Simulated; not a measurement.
Level of theory: DFT PBE, scalar-relativistic, plane waves, PAW. Settings: cutoff 420 eV, Γ-centred meshes spaced at most about 0.3 Å⁻¹, and about 0.25 Å⁻¹ or finer for metals (2π included), Gaussian smearing. No spin polarisation.

Each guess is relaxed in cell and atoms at zero pressure, on a coarse mesh first where it starts far from rest and then on a converged one. The steps can't lower the symmetry of the start, but it can rise. Energies are static (0 K, no zero-point motion).

This guess for SnSe₂ isn't its lowest structure:

```
CELL_PARAMETERS angstrom
5.42514 0.00000 0.00000
-2.71257 4.69831 0.00000
0.00000 0.00000 6.91840
ATOMIC_POSITIONS crystal
Sn 0.33333 0.66667 0.94233
Sn 0.66667 0.33333 0.94233
Se 0.50000 0.00000 0.45199
Se 0.00000 0.50000 0.45199
Se 0.50000 0.50000 0.45199
Se 0.00000 0.00000 0.62787
```

Question: Where does the relaxation end?

Answer: P6mm at 29.4 Å³/atom → P6mm at 25.9 Å³/atom. Conventional cell: a = 5.544 Å, c = 5.832 Å. Sn is surrounded by 6 Se at 3.18–3.21 Å, 3 Sn at 3.20 Å and 3 Se at 3.48 Å; Se on a site of symmetry 2mm is surrounded by 4 Se at 2.77 Å, 2 Sn at 3.18 Å and 2 Sn at 3.48 Å; Se on a site of symmetry 6mm has 6 Sn at 3.21 Å.

```
Sn Se
1.0
     5.54431    0.00000    0.00000
    -2.77216    4.80151    0.00000
     0.00000    0.00000    5.83224
Sn Se
2 4
Direct
  0.33333 0.66667 0.91603
  0.66667 0.33333 0.91603
  0.50000 0.00000 0.38672
  0.00000 0.50000 0.38672
  0.50000 0.50000 0.38672
  0.00000 0.00000 0.87628
```

Question: Compare it with the lowest SnSe₂ structure at this level.

Answer: It lies 0.40 eV/atom above the lowest of the 7 forms computed, a structure that the Crystallography Open Database (COD) lists, of the cadmium iodide type. Space group P-3m1 (No. 164), trigonal, a = 3.872 Å, c = 6.988 Å. Sn is surrounded by 6 Se at 2.75 Å; Se has 3 Sn at 2.75 Å. That form has 30.2 Å³/atom and a gap of 0.70 eV on its mesh; the guess's end has none. Counting Se atoms around Sn (those within 1.25 times the shortest such distance or 1.15 times the sum of covalent radii; the shortest distance is added where it is long for a bond), the guess's end has Sn 9 from 3.2 Å and the lowest form has Sn 6.

Weakly bound directions are ill-defined at this level, which has no dispersion term (P-3m1), and this can change margins and order among such cells. Kohn–Sham gaps at this level usually fall short of measured ones. Some types were kept out of the candidates beforehand, so the set may lack a known form.
